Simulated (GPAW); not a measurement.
Crystal: CrB2.

```
CELL_PARAMETERS angstrom
2.97000 0.00000 0.00000
-1.48500 2.57210 0.00000
0.00000 0.00000 3.07000
ATOMIC_POSITIONS crystal
Cr 0.00000 0.00000 0.00000
B 0.66667 0.33333 0.50000
B 0.33333 0.66667 0.50000
```

Base run:

| Item | Value |
| --- | --- |
| Program | GPAW 26.7.0 |
| Functional | PBEsol |
| Potentials or basis | PAW data sets generated in the run's folder for this functional |
| Cutoff | 800 eV |
| Basis | pw |
| k mesh | 8 × 8 × 6 |
| Occupations | fermi-dirac, width 0.05 eV |
| Spin | collinear spin, ferromagnetic start |
| Starting moments | [3.0, 0.0, 0.0] μB |

Its results: pressure -10.1 GPa; net moment 1.14 μB per cell; site moments Cr +1.11; B -0.01 μB.

**Question.** The run is repeated on the same cell with these changes: hubbard terms from none to Cr d U = 1 eV. What comes out?

**Answer.** Pressure -0.8 GPa; net moment 1.99 μB per cell; site moments Cr +2.03; B -0.03 μB.

Caveats: a cell with one magnetic atom can't hold antiferromagnetic order, which such compounds often take; the U is typed as a test and isn't derived for this compound (some runs).

Wall-clock times with 3 atoms in the input: PBEsol+U band structure, 63 s; PBEsol band structure, 70 s. They ran on one thread of Arm Neoverse V1. Each time covers all that its run computed. The hosts were shared with other jobs, which can slow a run.
